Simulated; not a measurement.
# KNiF3 (Pm-3m): further runs

One crystal, KNiF3, is run at these levels: PBEsol; tasks: relaxation of cell and atoms.

Program: an electronic-structure code. These are calculated values, not measurements. Logs are shortened: lines on timing, memory, paths and dates and some standing lists are left out, and cuts for length are marked.

## (1) Starting point

The structure is cubic, space group Pm-3m (No. 221). Conventional cell: a = 4.000 Å, b = 4.000 Å, c = 4.000 Å, α = 90.00°, β = 90.00°, γ = 90.00°. Ni (site symmetry m-3m) is surrounded by 6 F at 2.00 Å. Around K (site symmetry m-3m) lie 12 F at 2.83 Å. F (site symmetry 4/mmm) has 2 Ni at 2.00 Å as nearest neighbours.

## (2) Relaxation of cell and atoms, PBEsol, collinear spin, ferromagnetic start

File input.yaml:

```yaml
crystal:
  lattice:
    - [4.0, 0.0, 0.0]
    - [0.0, 4.0, 0.0]
    - [0.0, 0.0, 4.0]
  atoms:
    - { symbol: Ni, position: [0.5, 0.5, 0.5], spin: 1.0 }
    - { symbol: K, position: [0.0, 0.0, 0.0] }
    - { symbol: F, position: [0.5, 0.0, 0.5] }
    - { symbol: F, position: [0.0, 0.5, 0.5] }
    - { symbol: F, position: [0.5, 0.5, 0.0] }
hamiltonian:
  xc: pbesol
  pseudopotentials: { kind: paw }
magnetization:
  spin_polarized: true
kpoints:
  mp_grid: { grid: [7, 7, 7] }
scf:
  occupations: { method: fermi_dirac, width: 0.05 }
output:
  forces: true
  stress: true
  eigenvalues: true
relax:
  f_tol: 0.01
  max_steps: 40
  cell: { stress_tol: 0.05 }
```

Potentials or basis: built-in PAW.

Run with:

```bash
$ dft run input.yaml --threads 2 --pin off --max-ram 5632MiB --backend cpu --events-out ev --progress --plain --runs-dir out
```

Standard output:

```text
Warning: RAYON_NUM_THREADS=2 ignored (pool sized by the plan → 2); use --threads N
Engine: dft, aarch64-unknown-linux-gnu
Pseudopotentials: kind: paw
Pseudopotential: Ni, paw, valence charge 18, recommended cutoff 420 eV (normal), Ni.paw
Pseudopotential: K, paw, valence charge 9, recommended cutoff 420 eV (normal), K.paw
Pseudopotential: F, paw, valence charge 7, recommended cutoff 420 eV (normal), F.paw
Functional definition: PBEsol
  exchange = pbesol_x
  correlation = pbesol_c
Crystal: 5 atoms, lattice volume = 64.000 Å³
Basis set: ecut = 420 eV, 1237 PW (Γ), exchange–correlation on 54×54×54 points (8 copies of the dense FFT grid, shifted against one another)
Bands: 30, of which v1, the nominal top of the filled ones, is band 24 counted from 1 (23 counted from 0)
Symmetry: 48 space group operations
Space group: Pm-3m (ITA 221), of the structure as read, at distance tolerance 4.0e-5 Å
Magnetic group: BNS 221.92 (UNI 1594), of the structure as read, at distance tolerance 4.0e-5 Å
k-points: 20 of 343
Non-local potential: Ni, projectors of the file, l = 0: 3, l = 1: 2, l = 2: 3, l = 3: 1
Non-local potential: K, projectors of the file, l = 0: 3, l = 1: 2, l = 2: 2
Non-local potential: F, projectors of the file, l = 0: 2, l = 1: 2, l = 2: 1
PAW form: soft (Blöchl's): semilocal exchange-correlation on the pseudo side does not see the compensation charge
PAW frozen core: Ni, regenerated for the run's functional, and the local potential with it (the file was generated under x = pbe(κ = 0.804, μ = 0.2195149727645171), c = pbe(β = 0.06672455060314922))
PAW frozen core: K, regenerated for the run's functional, and the local potential with it (the file was generated under x = pbe(κ = 0.804, μ = 0.2195149727645171), c = pbe(β = 0.06672455060314922))
PAW frozen core: F, regenerated for the run's functional, and the local potential with it (the file was generated under x = pbe(κ = 0.804, μ = 0.2195149727645171), c = pbe(β = 0.06672455060314922))
PAW one-centre angular grid: Ni, 590 points (default); XC on 64 Gauss nodes
PAW one-centre angular grid: K, 110 points (default); XC on 64 Gauss nodes
PAW one-centre angular grid: F, 110 points (default); XC on 64 Gauss nodes
Initial density: superposition of atomic densities (chi_scale 0.1, normalization cell, long waves kept (reshape's long-wave potential 0.00 eV rms))
Starting moments: Σ|m| = 1 μB on 1 of 5 sites
Initial wavefunctions: pseudopotential atomic-orbital guess
Functional: x = pbesol(κ = 0.804, μ = 0.12345679012345678), c = pbesol(β = 0.046)
[... 49 lines left out ...]
basis re-selected at this cell: Δ(F+E_penalty+E_count) = -1.928e-10 eV, ΔP = +0.004 GPa vs the last step (what re-selecting the basis moved, of the pressure what is left beyond the Pulay correction that the steps carried, after the strain that the cell walked since its last selection, with what the two solves' SCF thresholds leave and, on support functions, any second-order correction that the steps lacked; it is no measure of the basis error at this ecutwfc). This SCF's stress stands 3.93e-2 GPa from its target on what of the cell is left free (relax.cell.stress_tol is 5.00e-2 GPa) and its largest allowed force component is 1.14e-29 eV/Å (relax.f_tol is 1.00e-2 eV/Å): within both
SCF converged after 5 iterations
Magnetization: 1.9993 μB (24.9997 up, 23.0003 down)
Absolute magnetization: 2.0340 μB (∫|ρ↑−ρ↓|, with the PAW one-centre terms)
Spin contamination: 0.0017 ħ² per cell (⟨S²⟩ above its minimum at these occupations)
Per-site moments (μB) at R_I (Å): [(1.6735668533515786, 0.8251410368512818), (-0.000949778413335912, 1.1669256451856806), (0.08543718601225575, 0.8251410368512818), (0.0854371860122558, 0.8251410368512818), (0.08543718601225568, 0.8251410368512818)]
Free energy (F): -9724.586418 eV
Harris-Foulkes:  -9724.586418 eV  (|F-HF|=1.09e-11)
Internal energy: -9724.585943 eV  (E = F + TS)
E sigma→0 (E₀):  -9724.586181 eV
Entropy (-TS):   -0.000475 eV (-0.095 meV/atom)
Fermi energy:    6.730724 eV
--- Per-component energies (eV) ---
  E_band       = -626.874228
  E_kinetic    = 1147.104156
  E_local      = -7152.799775  (includes V_loc(G=0)·N_el)
  E_nonlocal   = 880.714134
  E_hartree    = 2912.929585
  E_xc         = -450.778016
  E_vxc        = -573.224291  (∫ρ·V_xc dr)
  E_paw        = -2941.010644  (= ΣΔE_a)
  E_vpaw       = -754.534201  (= ΣTr[D̂ρ^β])
  E_aug_tail   = 0.006660  (compensation charges beyond the density's cutoff)
  E_ewald      = -4121.184545
  E_core_change = 0.432502  (= ΣΔE_core)
  E_smearing   = -0.000475  (= −TS)
  E_closure    = -0.000000  (closes the sum)
  Σ components = -9724.586418   (vs F -9724.586418, Δ=0.00e0)
--- Forces (eV/Å), atoms counted from 1 ---
  atom   1  Ni    -0.00000000     0.00000000     0.00000000
  atom   2  K     -0.00000000     0.00000000     0.00000000
  atom   3  F      0.00000000     0.00000000    -0.00000000
  atom   4  F     -0.00000000     0.00000000    -0.00000000
  atom   5  F     -0.00000000    -0.00000000     0.00000000
  max |Σ_I F_I| component: 2.71e-29 eV/Å
--- Stress (GPa, compression-positive) ---
        0.039340       0.000000       0.000000
        0.000000       0.039340       0.000000
        0.000000       0.000000       0.039340
  P = ⅓ Tr σ = 0.0393 GPa (0.393 kbar)
--- Band table (eV; the first three rows and the last of 40) ---
  k-point 0 ↑: bands = ["-97.4915", "-58.0178", "-58.0178", "-58.0178", "-21.6413", "-16.5651", "-15.9330", "-15.9330", "-5.2059", "-5.2059", "-5.2059", "0.8596", "0.8596", "0.8596", "2.9429", "2.9429", "2.9429", "3.1459", "3.1459", "3.1459", "3.9344", "3.9344", "4.4602", "4.4602", "4.4602", "10.0300", "13.8243", "13.8243", "15.8106", "16.3145"]
  k-point 1 ↑: bands = ["-97.4915", "-58.0179", "-58.0178", "-58.0178", "-21.6357", "-16.5409", "-15.9526", "-15.9316", "-5.2038", "-5.1953", "-5.1953", "0.6320", "0.8770", "0.8770", "2.7955", "2.8072", "2.8072", "2.8972", "3.0801", "3.0801", "3.9347", "4.3589", "4.4624", "4.6333", "4.6333", "10.4116", "13.9997", "14.0254", "15.9283", "16.3305"]
  k-point 2 ↑: bands = ["-97.4915", "-58.0181", "-58.0178", "-58.0178", "-21.6232", "-16.4813", "-16.0013", "-15.9282", "-5.1988", "-5.1713", "-5.1713", "0.1775", "0.9234", "0.9234", "2.3848", "2.5052", "2.5052", "2.7987", "3.0106", "3.0106", "3.9354", "4.4675", "4.8901", "4.9378", "4.9378", "11.4101", "14.3057", "14.4113", "16.3488", "16.3606"]
  k-point 19 ↓: bands = ["-95.3266", "-55.9041", "-55.9041", "-55.9041", "-21.5802", "-15.9267", "-15.8886", "-15.8886", "-5.3810", "-5.3810", "-5.3595", "-0.6828", "1.1991", "1.1991", "1.5795", "1.6409", "1.6409", "3.5820", "3.5820", "3.6164", "6.3935", "6.3993", "6.3993", "8.8284", "8.8284", "13.9459", "14.1375", "14.1375", "17.3295", "17.4167"]
--- Relaxed structure (2 steps of the walk, 2 accepted, 1 SCFs on fresh bases) ---
  F+E_penalty+E_count = -9724.58641834 eV   max|allowed force component| = 1.141e-29 eV/Å   (the final SCF, on the basis selected at the relaxed cell)
  cell:  # Å, volume = 64.0328 Å³
    - [4.000683815036518, 0.0, 8.024708101613482e-36]
    - [0.0, 4.000683815036518, 8.024708101613482e-36]
    - [0.0, 8.024708101613482e-36, 4.000683815036518]
  atoms:
    - { symbol: Ni, position: [0.5, 0.5, 0.5] }
    - { symbol: K, position: [-9.825173615622952e-38, 4.799935265857674e-39, -5.681556028974389e-39] }
    - { symbol: F, position: [0.5, 3.918314502740736e-40, 0.5] }
    - { symbol: F, position: [2.0277277551684458e-38, 0.5, 0.5] }
    - { symbol: F, position: [0.5, 0.5, 1.9591572513720383e-40] }
```

Wall time 9.2 s (2 threads of Arm Neoverse V2, shared host); peak memory 0.38 GiB.

What came out:

```yaml
Free_energy: -9724.5864 eV
Relaxed_volume: 12.81 Å³/atom
Relaxed_cell: a = 4.001 Å, b = 4.001 Å, c = 4.001 Å, α = 90.00°, β = 90.00°, γ = 90.00°
Space_group_after_relaxing_to_0.05_Å: Pm-3m (No. 221)
Energy_gained_by_relaxing: 0.0 meV/atom
Ionic_steps: 3
Pressure_after_relaxing: 0.0 GPa
Band_gap_on_the_k_mesh: 0.55 eV, indirect (least direct gap 0.84 eV)
Net_moment: 2.00 μB per cell
Absolute_moment: 2.03 μB per cell
Site_moments: Ni +1.67; K -0.00; F +0.09 μB
```

The path:
| step | energy change (eV) | largest force (eV/Å) | volume (Å³) |
| --- | --- | --- | --- |
| 1 | 0.0000 | 0.0000 | 64.00 |
| 2 | 0.0001 | 0.0000 | 64.03 |
| 3 | 0.0001 | 0.0000 | 64.03 |

Final structure:
```
Ni K F
1.0
     4.00068    0.00000    0.00000
     0.00000    4.00068    0.00000
     0.00000    0.00000    4.00068
Ni K F
1 1 3
Direct
  0.50000 0.50000 0.50000
  0.00000 0.00000 0.00000
  0.50000 0.00000 0.50000
  0.00000 0.50000 0.50000
  0.50000 0.50000 0.00000
```

Caveat: odd divisions of the mesh miss points on the zone boundary, where band edges often lie, so the gap on the mesh can be too wide; the plane-wave basis is chosen anew once the cell has moved, so the energies of steps on either side of that aren't comparable; the pressure holds a Pulay correction of +0.6 GPa for the finite cutoff; a cell with one magnetic atom can't hold antiferromagnetic order, which such compounds often take; the PAW data sets come from PBE, with cores solved anew for the run's functional, which leaves a small shift of forces and pressure.

## (3) Relaxation of cell and atoms, PBEsol, collinear spin, ferromagnetic start, target pressure 2 GPa, at which the enthalpy is minimised

input.yaml: that of step 2 with these lines changed.

```diff
@@ -27,2 +27,2 @@
   max_steps: 40
-  cell: { stress_tol: 0.05 }
+  cell: { stress_tol: 0.05, p_target: 2.0 }
```

Potentials or basis: built-in PAW.

Run with:

```bash
$ dft run input.yaml --threads 2 --pin off --max-ram 5632MiB --backend cpu --events-out ev --progress --plain --runs-dir out
```

Standard output:

```text
Warning: RAYON_NUM_THREADS=2 ignored (pool sized by the plan → 2); use --threads N
Engine: dft, aarch64-unknown-linux-gnu
Pseudopotentials: kind: paw
Pseudopotential: Ni, paw, valence charge 18, recommended cutoff 420 eV (normal), Ni.paw
Pseudopotential: K, paw, valence charge 9, recommended cutoff 420 eV (normal), K.paw
Pseudopotential: F, paw, valence charge 7, recommended cutoff 420 eV (normal), F.paw
Functional definition: PBEsol
  exchange = pbesol_x
  correlation = pbesol_c
Crystal: 5 atoms, lattice volume = 64.000 Å³
Basis set: ecut = 420 eV, 1237 PW (Γ), exchange–correlation on 54×54×54 points (8 copies of the dense FFT grid, shifted against one another)
[... 150 lines left out ...]
  k-point 2 ↑: bands = ["-97.1669", "-57.6958", "-57.6955", "-57.6955", "-21.3423", "-16.3080", "-15.8045", "-15.7287", "-4.9202", "-4.8934", "-4.8934", "0.3540", "1.1038", "1.1038", "2.5926", "2.7131", "2.7131", "3.0041", "3.2318", "3.2318", "4.2742", "4.7731", "5.2454", "5.2555", "5.2555", "11.8414", "14.6309", "14.6881", "16.6856", "16.6856"]
  k-point 19 ↓: bands = ["-95.0016", "-55.5819", "-55.5819", "-55.5819", "-21.2938", "-15.7318", "-15.6916", "-15.6916", "-5.1213", "-5.1213", "-5.0975", "-0.5320", "1.3764", "1.3764", "1.7676", "1.8327", "1.8327", "3.8153", "3.8153", "3.8511", "6.7306", "6.7366", "6.7366", "9.2209", "9.2209", "14.2829", "14.4618", "14.4618", "17.7503", "17.7552"]
--- Relaxed structure (4 steps of the walk, 4 accepted, 2 SCFs on fresh bases) ---
  F+E_penalty+E_count = -9724.57787843 eV   max|allowed force component| = 1.070e-28 eV/Å   (the final SCF, on the basis selected at the relaxed cell)
  cell:  # Å, volume = 62.6553 Å³
    - [3.971785957398193, -2.0864241064195054e-34, -3.209883240645393e-34]
    - [-2.0864241064195054e-34, 3.971785957398193, 1.6049416203226965e-35]
    - [-3.209883240645393e-34, 0.0, 3.971785957398193]
  atoms:
    - { symbol: Ni, position: [0.49999999999999994, 0.49999999999999994, 0.49999999999999994] }
    - { symbol: K, position: [1.1065320156638172e-36, 3.7615819208816914e-38, 2.3196421862503116e-37] }
    - { symbol: F, position: [0.49999999999999994, 1.0030885126625525e-37, 0.49999999999999994] }
    - { symbol: F, position: [-4.764670435657743e-37, 0.49999999999999994, 0.49999999999999994] }
    - { symbol: F, position: [0.49999999999999994, 0.49999999999999994, -6.58276837110059e-38] }
```

It took 17 s on 2 threads of Arm Neoverse V2, shared host; peak memory 0.38 GiB.

Results:

* Free energy: -9724.5779 eV
* Relaxed volume: 12.53 Å³/atom
* Relaxed cell: a = 3.972 Å, b = 3.972 Å, c = 3.972 Å, α = 90.00°, β = 90.00°, γ = 90.00°
* Space group after relaxing (to 0.05 Å): Pm-3m (No. 221)
* Energy change on relaxing (the enthalpy is what falls): +1.7 meV/atom
* Ionic steps: 6
* Pressure after relaxing: 2.0 GPa
* Band gap on the k mesh: 0.51 eV, indirect (least direct gap 0.84 eV)
* Net moment: 2.00 μB per cell
* Absolute moment: 2.03 μB per cell
* Site moments: Ni +1.67; K -0.00; F +0.09 μB

Step by step:
| step | energy change (eV) | largest force (eV/Å) | volume (Å³) |
| --- | --- | --- | --- |
| 1 | 0.0000 | 0.0000 | 64.00 |
| 2 | 0.0000 | 0.0000 | 63.25 |
| 3 | 0.0032 | 0.0000 | 62.73 |
| 4 | 0.0081 | 0.0000 | 62.73 |
| 5 | 0.0087 | 0.0000 | 62.66 |
| 6 | 0.0087 | 0.0000 | 62.66 |

Final structure:
```yaml
crystal:
  lattice:
    - [3.97179, 0.00000, 0.00000]
    - [0.00000, 3.97179, 0.00000]
    - [0.00000, 0.00000, 3.97179]
  atoms:
    - { symbol: Ni, position: [0.50000, 0.50000, 0.50000] }
    - { symbol: K, position: [0.00000, 0.00000, 0.00000] }
    - { symbol: F, position: [0.50000, 0.00000, 0.50000] }
    - { symbol: F, position: [0.00000, 0.50000, 0.50000] }
    - { symbol: F, position: [0.50000, 0.50000, 0.00000] }
```

Caveat: odd divisions of the mesh miss points on the zone boundary, where band edges often lie, so the gap on the mesh can be too wide; the plane-wave basis is chosen anew once the cell has moved, so the energies of steps on either side of that aren't comparable; the pressure holds a Pulay correction of +0.6 GPa for the finite cutoff; a cell with one magnetic atom can't hold antiferromagnetic order, which such compounds often take; the PAW data sets come from PBE, with cores solved anew for the run's functional, which leaves a small shift of forces and pressure.

(Part 1 of 2 ends here.)
